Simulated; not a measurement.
## Sensitivity of the gradients in AlAs with Hf replacing Al to the input

Cell: a supercell of AlAs (zinc blende type, F-43m) built from an entry of the Crystallography Open Database (COD), with all atoms left at the host's positions.

```cif
data_HfAl26As27
_symmetry_space_group_name_H-M 'F-43m'
_symmetry_Int_Tables_number 216
_cell_length_a 16.9824
_cell_length_b 16.9824
_cell_length_c 16.9824
_cell_angle_alpha 90.000
_cell_angle_beta 90.000
_cell_angle_gamma 90.000
loop_
_atom_site_label
_atom_site_type_symbol
_atom_site_symmetry_multiplicity
_atom_site_Wyckoff_symbol
_atom_site_fract_x
_atom_site_fract_y
_atom_site_fract_z
Hf Hf 4 a 0.0000 0.0000 0.0000
Al2 Al 48 h 0.1667 0.0000 0.1667
Al5 Al 16 e 0.3333 0.8333 0.1667
Al9 Al 16 e 0.6667 0.6667 0.3333
Al15 Al 24 f 0.5000 0.6667 0.5000
As28 As 16 e 0.0833 0.9167 0.0833
As29 As 24 g 0.2500 0.9167 0.2500
As33 As 48 h 0.5833 0.7500 0.4167
As41 As 16 e 0.4167 0.5833 0.4167
As54 As 4 c 0.7500 0.2500 0.7500
```

One atom of each set is listed; the run and its k-mesh use a cell of 54 atoms with edges of 12.01, 12.01, 12.01 Å.

Reference run. The numbers come from a DFT calculation (PBE, plane waves and PAW, scalar-relativistic, 420 eV cutoff, Γ-centred 2×2×2 k-points, Fermi–Dirac smearing 0.01 eV, cell charge +1).

(1) The input is changed as follows: `basis.ecutwfc`: not typed → 250 eV. What happens to V_zz (10²¹ V/m²) and η?

Results:

(1) 

| site | V_zz reference | η reference | V_zz changed | η changed |
| --- | --- | --- | --- | --- |
| Hf | 0.00 | – | 0.00 | – |
| Al2 | 0.76 | 0.08 | 0.76 | 0.08 |
| Al5 | -0.095 | 0.00 | -0.097 | 0.00 |
| Al9 | -0.10 | 0.00 | -0.10 | 0.00 |
| Al15 | -0.070 | 0.91 | -0.070 | 0.91 |
| As28 | -10.46 | 0.00 | -10.38 | 0.00 |
| As29 | 2.12 | 0.33 | 2.14 | 0.33 |
| As33 | -0.96 | 0.11 | -0.97 | 0.10 |
| As41 | -0.026 | 0.00 | -0.022 | 0.00 |

The largest change of V_zz is on As28, from -10.46 to -10.38. In per cent, |V_zz| changes by 0 on Al, -1 to +1 on As (all sites that start above 0.5). Other sites without a gradient aren't listed. SCF iterations: 9 and 8. New warnings: cutoff below recommended. In the changed run the cutoff of 250 eV lies below the one recommended for these PAW files, yet the gradients stay close to the reference.

On the reference run: The defect repeats with the cell of 54 atoms, so it feels its images: sites between two images don't show the values beside a lone defect, and zeros or small values of η there can come from the images' arrangement. A uniform background compensates the cell's charge. Without spin–orbit coupling the gradients at and beside Hf can be off by some per cent, at some sites by more. The neighbours have not yet relaxed around the defect (largest force 1.5 eV/Å), so a real crystal will differ.

Of two timed runs behind this (inputs of 54 atoms), the shorter took 19 s of wall time and the longer 38 s, on 4 threads of Arm Neoverse V2. Launch command: `dft run input.yaml --threads 4 --pin off --max-ram 8192MiB --backend cpu --events-out ev --progress --plain --runs-dir out`. The machines were shared, and the program was a development build.
